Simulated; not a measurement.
ScF3:

```
Sc F
1.0
     4.01245    0.00000    0.00000
     0.00000    4.01245    0.00000
     0.00000    0.00000    4.01245
Sc F
1 3
Direct
  0.00000 0.00000 0.00000
  0.00000 0.00000 0.50000
  0.00000 0.50000 0.00000
  0.50000 0.00000 0.00000
```

| Quantity | Value |
| --- | --- |
| Program | unnamed code |
| Task | relaxation of cell and atoms |
| Functional | revPBE |
| Dispersion | D3(BJ) |
| Potentials or basis | built-in PAW |
| Cutoff | 420 eV (not typed: the program's choice for these potentials) |
| k mesh | 7 × 7 × 7 |
| Occupations | fermi-dirac, width 0.05 eV |
| Spin | no spin polarisation |

At the start: volume 16.15 Å³/atom.

**Question.** How do energy, volume and symmetry change on relaxing?

**Answer.** It ends after 6 steps and the volume is 16.82 Å³/atom (+4.1 %); space group Pm-3m (No. 221, to 0.05 Å).

The path:
| step | energy change (eV) | largest force (eV/Å) | volume (Å³) |
| --- | --- | --- | --- |
| 1 | 0.0000 | 0.0000 | 64.60 |
| 2 | -0.0215 | 0.0000 | 66.31 |
| 3 | -0.0221 | 0.0000 | 67.03 |
| 4 | -0.0313 | 0.0000 | 67.03 |
| 5 | -0.0309 | 0.0000 | 67.26 |
| 6 | -0.0318 | 0.0000 | 67.26 |

Final structure:
```yaml
crystal:
  lattice:
    - [4.06685, 0.00000, 0.00000]
    - [0.00000, 4.06685, 0.00000]
    - [0.00000, 0.00000, 4.06685]
  atoms:
    - { symbol: Sc, position: [0.00000, 0.00000, 0.00000] }
    - { symbol: F, position: [0.00000, 0.00000, 0.50000] }
    - { symbol: F, position: [0.00000, 0.50000, 0.00000] }
    - { symbol: F, position: [0.50000, 0.00000, 0.00000] }
```

Caveat: the plane-wave basis is chosen anew once the cell has moved, so the energies of steps on either side of that aren't comparable; the pressure holds a Pulay correction of +0.5 GPa for the finite cutoff; the PAW data sets come from PBE, with cores solved anew for the run's functional, which leaves a small shift of forces and pressure.

The revPBE+D3(BJ) cell relaxation behind this (4 atoms in its input) took 8.6 s of wall time on 2 threads of Intel Xeon at 2.7 GHz, with a peak memory of 0.37 GiB. Launch command: `dft run input.yaml --threads 2 --pin off --max-ram 5632MiB --backend cpu --events-out ev --progress --plain --runs-dir out`. The host was shared, so the time is rough. The program was a development build.
